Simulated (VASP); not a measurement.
# HfS2 (P-3m1) in VASP: further runs

Runs on HfS2. Level: PBE. Tasks: single point.

Everything below comes from runs of VASP 6.6.1. Logs are shortened: lines on timing, memory, paths and dates and some standing lists are left out, and cuts for length are marked.

## (1) Starting point

Symmetry: P-3m1, No. 164, trigonal system. The conventional cell has a = 3.640 Å, b = 3.640 Å, c = 6.056 Å, α = 90.00°, β = 90.00°, γ = 120.00°. Around Hf (site symmetry -3m) lie 6 S at 2.54 Å. Around S (site symmetry 3m) lie 3 Hf at 2.54 Å.

The cell is a database's computed one.

## (2) Single point, PBE

The input, INCAR:

```
PREC = Accurate
ENCUT = 520
EDIFF = 1E-7
ISMEAR = 0
SIGMA = 0.024
LREAL = F
LASPH = T
NELM = 80
ALGO = Normal
ISIF = 2
LWAVE = F
LCHARG = F
GGA = PE
NBANDS = 18
```

The input, KPOINTS:

```
regular mesh
0
Gamma
  8 8 5
```

The input, POSCAR:

```
HfS2
1.0
    3.6396641800      0.0000000000      0.0000000000
   -1.8198320900      3.1520416411      0.0000000000
    0.0000000000      0.0000000000      6.0555624700
Hf S
1 2
Direct
    0.0000000000      0.0000000000      0.0000000000
    0.3333333333      0.6666666667      0.2360479500
    0.6666666667      0.3333333333      0.7639520500
```

Potentials or basis: VASP PAW PBE potentials, release 64 (Hf_pv, S).

On the command line:

```sh
cat potpaw_PBE.64/Hf_pv/POTCAR potpaw_PBE.64/S/POTCAR > POTCAR
mpirun -np 1 vasp_std > vasp.out
```

OUTCAR:

```text
PREC = Accurate
   ENCUT = 520
   EDIFF = 1E-7
   ISMEAR = 0
   LREAL = F
   LASPH = T
   NELM = 80
   ISIF = 2
   GGA = PE

 ion  position               nearest neighbor table
   1  0.000  0.000  0.000-   2 2.54   3 2.54   2 2.54   3 2.54   3 2.54   2 2.54
   2  0.333  0.667  0.236-   1 2.54   1 2.54   1 2.54
   3  0.667  0.333  0.764-   1 2.54   1 2.54   1 2.54

  LATTYP: Found a hexagonal cell.
 ALAT       =     3.6396641800
 C/A-ratio  =     1.6637695596

  Lattice vectors:

 A1 = (   3.6396641800,   0.0000000000,   0.0000000000)
 A2 = (  -1.8198320900,   3.1520416411,   0.0000000000)
 A3 = (   0.0000000000,   0.0000000000,   6.0555624700)

Analysis of symmetry for initial positions (statically):
=====================================================================
 Subroutine PRICEL returns:
 Original cell was already a primitive cell.

 Routine SETGRP: Setting up the symmetry group for a
 hexagonal supercell.

 Subroutine GETGRP returns: Found 12 space group operations
 (whereof 12 operations were pure point group operations)
 out of a pool of 24 trial point group operations.

The static configuration has the point symmetry D_3d.

Analysis of symmetry for dynamics (positions and initial velocities):
=====================================================================
 Subroutine PRICEL returns:
 Original cell was already a primitive cell.

 Routine SETGRP: Setting up the symmetry group for a
 hexagonal supercell.

 Subroutine GETGRP returns: Found 12 space group operations
 (whereof 12 operations were pure point group operations)
 out of a pool of 24 trial point group operations.

The dynamic configuration has the point symmetry D_3d.

 Subroutine INISYM returns: Found 12 space group operations
 (whereof 12 operations are pure point group operations),
 and found     1 'primitive' translations

----------------------------------------------------------------------------------------

                                     Primitive cell

  volume of cell :      69.4717

  direct lattice vectors                    reciprocal lattice vectors
     3.639664180  0.000000000  0.000000000     0.274750623  0.158627346  0.000000000
    -1.819832090  3.152041641  0.000000000     0.000000000  0.317254692  0.000000000
     0.000000000  0.000000000  6.055562470     0.000000000  0.000000000  0.165137426

[... 84 lines left out ...]
   NELM   =     80;   NELMIN=  2; NELMDL= -5     # of ELM steps
   EDIFF  = 0.1E-06   stopping-criterion for ELM
   LREAL  =      F    real-space projection
   EDIFFG = 0.1E-05   stopping-criterion for IOM
   NSW    =      0    number of steps for IOM
   IBRION =     -1    ionic relax: 0-MD 1-quasi-New 2-CG
   NFREE  =      0    steps in history (QN), initial steepest desc. (CG)
   ISIF   =      2    stress and relaxation
   ISYM   =      2    0-nonsym 1-usesym 2-fastsym
   POTIM  = 0.5000    time-step for ionic-motion
   TEBEG  =    0.0;   TEEND  =   0.0 temperature during run
   PSTRESS=    0.0 pullay stress
   NELECT =      22.0000    total number of electrons
   NUPDOWN=      -1.0000    fix difference up-down
   EMIN   =  10.00;   EMAX   =-10.00  energy-range for DOS
   EFERMI =   0.00;   METHOD = LEGACY
   ISMEAR =     0;   SIGMA  =   0.02  broadening in eV -4-tet -1-fermi 0-gaus
   EFERMI_NEDOS =   21; number of points for ismear=-14 and -15
   IALGO  =     38    algorithm
   IMIX   =      4    mixing-type and parameters
     AMIX     =   0.40;   BMIX     =  1.00
     AMIX_MAG =   1.60;   BMIX_MAG =  1.00
  volume/ion in A,a.u.               =      23.16       156.27
  Fermi-wavevector in a.u.,A,eV,Ry     =   1.115869  2.108686 16.941474  1.245163
  Thomas-Fermi vector in A             =   2.252478
   LORBIT       =      0    0 simple, 1 ext, 2 COOP (PROOUT), +10 PAW based schemes
   GGA     = PE    functional components
   LHFCALC =     F    Hartree Fock is set to
   AEXX    =    0.0000 exact exchange contribution
   IVDW    =     0    specifies the selected vdW correction
   LEPSILON=     F    determine dielectric tensor
   LRPA    =     F    only Hartree local field effects (RPA)
 non-spin polarized calculation
 Gauss-broadening in eV      SIGMA  =   0.02
  energy-cutoff  :      520.00
  volume of cell :       69.47
 maximum number of plane-waves:      1894
 NGX is ok and might be reduce to    28
   NGX = 13   NGY = 13   NGZ = 23

 number of electron      21.9999999 magnetization

 Free energy of the ion-electron system (eV)
  ---------------------------------------------------
  ext. energy  EPLUGINS =         0.00000000
  ---------------------------------------------------
  free energy    TOTEN  =       -22.90971968 eV

  energy without entropy =      -22.90971968  energy(sigma->0) =      -22.90971968

 E-fermi :   3.0817     XC(G=0):  -9.4164

 val. band max:        2.8591556962   @ k =   0.1250  -0.0000   0.0000
 cond. band min:       4.0786082248   @ k =   0.5000  -0.0000   0.4000
 fundamental gap:      1.2194525285
 Fermi energy:         3.0817300393

 k-point     1 :       0.0000    0.0000    0.0000
  band No.  band energies     occupation
      1     -27.8211      2.00000
      2     -27.7059      2.00000
      3     -27.7059      2.00000
      4     -10.1114      2.00000
      5      -8.4636      2.00000
      6      -1.6727      2.00000
[... 481 lines left out ...]
      5      -8.6221      2.00000
      6      -1.1625      2.00000
[... 10 lines left out ...]
     17      10.7019      0.00000
     18      11.1607      0.00000

 [... further k-points ...]

------------------------ aborting loop because EDIFF is reached ----------------------------------------

  FORCE on cell =-STRESS in cart. coord.  units (eV):
  Direction    XX          YY          ZZ          XY          YZ          ZX
  --------------------------------------------------------------------------------------
  -------------------------------------------------------------------------------------
  Total        0.4249501      0.4249501      0.8459295      0.0000000     -0.0000000      0.0000000
  in kB        9.8003323      9.8003323     19.5090900      0.0000000     -0.0000000      0.0000000
  external PRESSURE =      13.0365849 kB  Pullay stress =       0.0000000 kB

 VOLUME and BASIS-vectors are now :
 -----------------------------------------------------------------------------
  energy-cutoff  :      520.00
  volume of cell :       69.47
      direct lattice vectors                 reciprocal lattice vectors
     3.639664180  0.000000000  0.000000000     0.274750623  0.158627346  0.000000000
    -1.819832090  3.152041641  0.000000000     0.000000000  0.317254692  0.000000000
     0.000000000  0.000000000  6.055562470     0.000000000  0.000000000  0.165137426

 POSITION                                       TOTAL-FORCE (eV/Angst)
 -----------------------------------------------------------------------------------
      0.00000      0.00000      0.00000         0.000000      0.000000      0.000000
     -0.00000      2.10136      1.42940         0.000000      0.000000      0.149312
      1.81983      1.05068      4.62616        -0.000000     -0.000000     -0.149312
 -----------------------------------------------------------------------------------
    total drift:                                0.000000     -0.000000     -0.000000

  FREE ENERGIE OF THE ION-ELECTRON SYSTEM (eV)
  ---------------------------------------------------
  free  energy   TOTEN  =       -22.9097196807 eV

  energy  without entropy=      -22.9097196807  energy(sigma->0) =      -22.90971968
```

OSZICAR:

```text
N       E                     dE             d eps       ncg     rms          rms(c)
DAV:   1     0.941433206226E+02    0.94143E+02   -0.10788E+04  1440   0.108E+03
DAV:   2    -0.191605847079E+02   -0.11330E+03   -0.11022E+03  1916   0.236E+02
DAV:   3    -0.246721687879E+02   -0.55116E+01   -0.54898E+01  1882   0.450E+01
DAV:   4    -0.247432305714E+02   -0.71062E-01   -0.71007E-01  2022   0.585E+00
DAV:   5    -0.247446862082E+02   -0.14556E-02   -0.14554E-02  1880   0.785E-01    0.493E+01
DAV:   6    -0.230069693868E+02    0.17377E+01   -0.42681E+00  1556   0.100E+01    0.364E+01
DAV:   7    -0.229753725492E+02    0.31597E-01   -0.16517E+00  1722   0.721E+00    0.374E+00
DAV:   8    -0.229125150267E+02    0.62858E-01   -0.28671E-01  1550   0.292E+00    0.175E+00
DAV:   9    -0.229095234912E+02    0.29915E-02   -0.27099E-02  1806   0.970E-01    0.745E-01
DAV:  10    -0.229096390568E+02   -0.11557E-03   -0.32459E-03  1630   0.291E-01    0.427E-01
DAV:  11    -0.229097098214E+02   -0.70765E-04   -0.10815E-04  1886   0.739E-02    0.880E-02
DAV:  12    -0.229097166771E+02   -0.68557E-05   -0.22952E-05  1672   0.259E-02    0.182E-02
DAV:  13    -0.229097193731E+02   -0.26960E-05   -0.57123E-06  1784   0.130E-02    0.469E-03
DAV:  14    -0.229097196303E+02   -0.25727E-06   -0.91464E-07  1850   0.546E-03    0.454E-03
DAV:  15    -0.229097196807E+02   -0.50316E-07   -0.16964E-08  1046   0.753E-04
   1 F= -.22909720E+02 E0= -.22909720E+02  d E =-.112926E-40
```

stdout:

```text
POSCAR found type information on POSCAR HfS
 POSCAR found :  2 types and       3 ions
 scaLAPACK will be used
 LDA part: xc-table for (Slater+PW92), standard interpolation
 POSCAR, INCAR and KPOINTS ok, starting setup
 FFT: planning ... GRIDC
 FFT: planning ... GRID_SOFT
 FFT: planning ... GRID
 WAVECAR not read
 entering main loop
```

It took 29 s on 1 thread of AMD EPYC 9R14 (Zen 4), shared host; peak memory 0.18 GiB.

What came out:

```
Free energy            : -22.9097 eV
Pressure               : 1.3 GPa
Largest force          : 0.149 eV/Å
Band gap on the k mesh : 1.22 eV, indirect (least direct gap 1.93 eV)
```

Forces on the atoms (eV/Å):
```
Hf   0.000  0.000  0.000
S    0.000  0.000  0.149
S    0.000  0.000 -0.149
```

Stress tensor (GPa, compression positive):
```
0.98 0.00 0.00
0.00 0.98 0.00
0.00 0.00 1.95
```

Caveat: spin-orbit coupling is left out, which moves the levels of the heavy elements; an odd mesh through Γ misses points on the zone boundary, where band edges often lie; this functional lacks dispersion, which binds the layers, so the pressure and a relaxed spacing across them are unreliable.

## (3) Single point, PBE

The input, INCAR:

```
SYSTEM = HfS2
ALGO = Fast ; EDIFF = 1E-7
ENCUT = 520 ; GGA = PE
ISIF = 2 ; ISMEAR = 0
LASPH = .TRUE. ; LCHARG = .FALSE.
LREAL = .FALSE. ; LWAVE = .FALSE.
NELM = 80 ; PREC = Accurate
SIGMA = 0.011
```

The input, KPOINTS:

```
k-points
0
G
  8 8 5
  0 0 0
```

POSCAR is that of step 2.

Potentials or basis: VASP PAW PBE potentials, release 64 (Hf_pv, S).

On the command line:

```sh
cat potpaw_PBE.64/Hf_pv/POTCAR potpaw_PBE.64/S/POTCAR > POTCAR
mpirun -np 1 vasp_std > vasp.out
```

Run time: 34 s. Hardware: 1 thread of AMD EPYC 9R45 (Zen 5), shared host; peak memory 0.18 GiB.

It converged, with:

* Free energy: -22.9097 eV
* Pressure: 1.3 GPa
* Largest force: 0.149 eV/Å
* Band gap on the k mesh: 1.22 eV, indirect (least direct gap 1.93 eV)

Forces in eV/Å, atoms in the order of the input:
```
Hf   0.000  0.000  0.000
S    0.000  0.000  0.149
S    0.000  0.000 -0.149
```

Stress tensor (GPa, compression positive):
```
0.98 0.00 0.00
0.00 0.98 0.00
0.00 0.00 1.95
```

Levels at points of the mesh, in eV from the valence-band top:
| k point | band 7 | band 8 | band 9 | band 10 | band 11 | band 12 | band 13 | band 14 | band 15 |
| --- | --- | --- | --- | --- | --- | --- | --- | --- | --- |
| (0.00, 0.00, 0.00) | -2.73 | -2.73 | -0.06 | -0.03 | -0.03 | 2.04 | 2.04 | 2.72 | 5.55 |
| (0.50, 0.00, 0.00) | -2.83 | -2.42 | -2.37 | -1.74 | -1.22 | 1.34 | 4.08 | 4.09 | 6.70 |

Caveat: spin-orbit coupling is left out, which moves the levels of the heavy elements; an odd mesh through Γ misses points on the zone boundary, where band edges often lie; this functional lacks dispersion, which binds the layers, so the pressure and a relaxed spacing across them are unreliable.

## (4) The reference run

An earlier run on the cell as given: functional PBEsol; potentials or basis VASP PAW PBE potentials, release 64 (Hf_pv, S); cutoff 520 eV; k mesh 8 × 8 × 5; occupations fermi-dirac, width 0.05 eV; no spin polarisation.

* Pressure: -1.9 GPa
* Largest force: 0.067 eV/Å
* Band gap on the k mesh: 1.13 eV, indirect (least direct gap 1.85 eV)

## (5) Overview

| level | smearing | ladder | gap on the mesh (eV) | pressure (GPa) | largest force (eV/Å) |
| --- | --- | --- | --- | --- | --- |
| PBE | gaussian 0.024 eV | - | 1.22 | 1.3 | 0.15 |
| PBE | gaussian 0.011 eV | - | 1.22 | 1.3 | 0.15 |
| PBEsol | fermi-dirac 0.05 eV | free | 1.13 | -1.9 | 0.07 |

Alike in all rows: task single point; potentials or basis VASP PAW PBE potentials, release 64 (Hf_pv, S); no spin polarisation; cell as given; k mesh 8 × 8 × 5; cutoff (eV) 520.

On the cell as given the gap runs from 1.13 eV (PBEsol) to 1.22 eV (PBE). The pressure there spans -1.9 GPa (PBEsol) to 1.3 GPa (PBE); a positive pressure means that this level wants a larger cell, a negative one a smaller.

Caveats: spin-orbit coupling is left out, which moves the levels of the heavy elements; an odd mesh through Γ misses points on the zone boundary, where band edges often lie; this functional lacks dispersion, which binds the layers, so the pressure and a relaxed spacing across them are unreliable; the PAW data sets were made with another functional, which shifts forces and pressure a little (some runs).

Absolute energies hang on the potentials; compare differences alone.

## (6) How close it comes

Step 2. The gap isn't set beside the measured one, since this odd mesh misses points on the zone boundary.

Step 3. The gap isn't set beside the measured one, since this odd mesh misses points on the zone boundary.
